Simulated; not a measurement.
A plane-wave DFT run (scalar-relativistic PAW potentials unless the input names others): input and command.

```yaml
crystal:
  lattice:
    - [3.8523200435, 0.0, 0.0]
    - [-1.9261600217, 3.3362070212, 0.0]
    - [0.0, 0.0, 9.7789920876]
  atoms:
    - { symbol: Ca, position: [0.3333333333, 0.6666666667, 6.5927e-06] }
    - { symbol: Ca, position: [0.6666666667, 0.3333333333, 0.5000065927] }
    - { symbol: H, position: [0.0, 0.0, 0.1676325968] }
    - { symbol: H, position: [0.0, 0.0, 0.6676325968] }
    - { symbol: Cl, position: [0.3333333333, 0.6666666667, 0.3162222213] }
    - { symbol: Cl, position: [0.6666666667, 0.3333333333, 0.8162222213] }
    - { symbol: O, position: [0.0, 0.0, 0.0679375893] }
    - { symbol: O, position: [0.0, 0.0, 0.5679375893] }
basis:
  ecutwfc: 420
  ecutrho_ratio: 1
kpoints:
  mp_grid: { grid: [6, 6, 2] }
hamiltonian:
  xc: pbe
  dispersion: d3bj
scf:
  occupations: { method: gaussian, width: 0.02 }
  max_iter: 80
output:
  forces: true
  eigenvalues: true
  stress: true
```

```bash
dft run input.yaml --threads 2 --pin off --max-ram 5120MiB --backend cpu --events-out ev --progress --plain --runs-dir out
```

Abridged log:
```
Basis set: ecut = 420 eV, 2481 PW (Γ), exchange–correlation on 40×40×100 points (8 copies of the dense FFT grid, shifted against one another)
Bands: 32, of which v1, the nominal top of the filled ones, is band 24 counted from 1 (23 counted from 0)
Symmetry: 12 space group operations
k-points: 14 of 72
SCF iter   1: F=—  HF=-6973.727568 eV  |F-HF|=—  |Δ(HF+E_count)|=         —  Δρ=5.30e-3  dr2=2.02e-2  ethr=1.77e-3  ⟨swp⟩=9.1  Hψ=2441  notcnv=0
SCF iter   2: F=—  HF=-6973.728253 eV  |F-HF|=—  |Δ(HF+E_count)|=   6.85e-4  Δρ=2.16e-3  dr2=2.42e-3  ethr=4.21e-5  ⟨swp⟩=2.7  Hψ=909  notcnv=0  defer=37
SCF iter   3: F=—  HF=-6973.729589 eV  |F-HF|=—  |Δ(HF+E_count)|=   1.34e-3  Δρ=1.16e-3  dr2=4.42e-4  ethr=5.05e-6  ⟨swp⟩=2.0  Hψ=814  notcnv=0  defer=23
automatic band count: iteration 3 solves 31 bands in place of 32: the levels show a gap, and the empty bands left out lie too high to hold charge; the band table lists the bands solved (type scf.n_extra_bands for more)
SCF iter   4: F=—  HF=-6973.730663 eV  |F-HF|=—  |Δ(HF+E_count)|=   1.07e-3  Δρ=3.33e-4  dr2=5.58e-5  ethr=9.21e-7  ⟨swp⟩=2.0  Hψ=822  notcnv=0  defer=23
SCF iter   5: F=—  HF=-6973.731720 eV  |F-HF|=—  |Δ(HF+E_count)|=   1.06e-3  Δρ=1.16e-4  dr2=7.98e-6  ethr=1.16e-7  ⟨swp⟩=3.0  Hψ=862  notcnv=0  defer=23
SCF iter   6: F=—  HF=-6973.731728 eV  |F-HF|=—  |Δ(HF+E_count)|=   7.94e-6  Δρ=2.28e-5  dr2=3.52e-7  ethr=1.66e-8  ⟨swp⟩=2.0  Hψ=747  notcnv=0  defer=23
SCF iter   7: F=-6973.731729 eV  HF=-6973.731729 eV  |F-HF|=1.40e-9  |Δ(HF+E_count)|=   5.65e-7  Δρ=4.03e-6  dr2=2.07e-8  ethr=2.08e-10  ⟨swp⟩=9.4  Hψ=2138  notcnv=0
SCF 1 converged in 7 iterations: F = -6973.731729 eV  dr2 = 2.07e-8
SCF converged after 7 iterations
Free energy (F): -6973.731729 eV
Harris-Foulkes:  -6973.731729 eV  (|F-HF|=1.40e-9)
Internal energy: -6973.731729 eV  (E = F + TS)
E sigma→0 (E₀):  -6973.731729 eV
Fermi energy:    5.778840 eV
  E_disp       = -1.345414  (pairwise vdW)
--- Forces (eV/Å), atoms counted from 1 ---
  atom   1  Ca     0.00000000     0.00000000     0.04342966
  atom   2  Ca     0.00000000     0.00000000     0.04342966
  atom   3  H      0.00000000     0.00000000    -0.05011000
  atom   4  H      0.00000000     0.00000000    -0.05011000
  atom   5  Cl     0.00000000     0.00000000    -0.10964678
  atom   6  Cl     0.00000000     0.00000000    -0.10964678
  atom   7  O      0.00000000     0.00000000     0.11684441
  atom   8  O      0.00000000     0.00000000     0.11684441
--- Stress (GPa, compression-positive) ---
        1.361675       0.000000       0.000000
        0.000000       1.361675       0.000000
        0.000000       0.000000       1.295333
  P = ⅓ Tr σ = 1.3396 GPa (13.396 kbar)
```

Question: Find the fault.

Answer: The fault is a density cutoff too low for products of the waves, which reach up to 4 times the waves' cutoff (basis.ecutrho_ratio: not typed → 1, the first being the value of the sound run). Setting it back cures it. The log, from which this was withheld above, says: «Warning: basis.ecutrho_ratio = 1 (ecutrho = 420 eV) is below the records' recommended 1680 eV» «settings of this run that can trade accuracy for cost: basis.ecutrho_ratio < 4. Do not mix this run's numbers with those of runs without the same settings; the input reference describes each key» The run converged all the same, with an energy at zero smearing 119 meV/atom below the reference's, pressure 1.34 GPa, largest force 0.117 eV/Å, gap on the mesh 5.45 eV, so convergence alone doesn't show that an input is right. A reference run on usual settings, whose relaxation ended at this geometry, converged, and the end of its own relaxation has pressure 0.00 GPa, largest force 0.014 eV/Å, gap on the mesh 5.49 eV.

The run took 1.3 s on 2 threads of INTEL(R) XEON(R) PLATINUM 8581C CPU @ 2.30GHz (Emerald Rapids), with other jobs on the host, peak memory 0.38 GiB.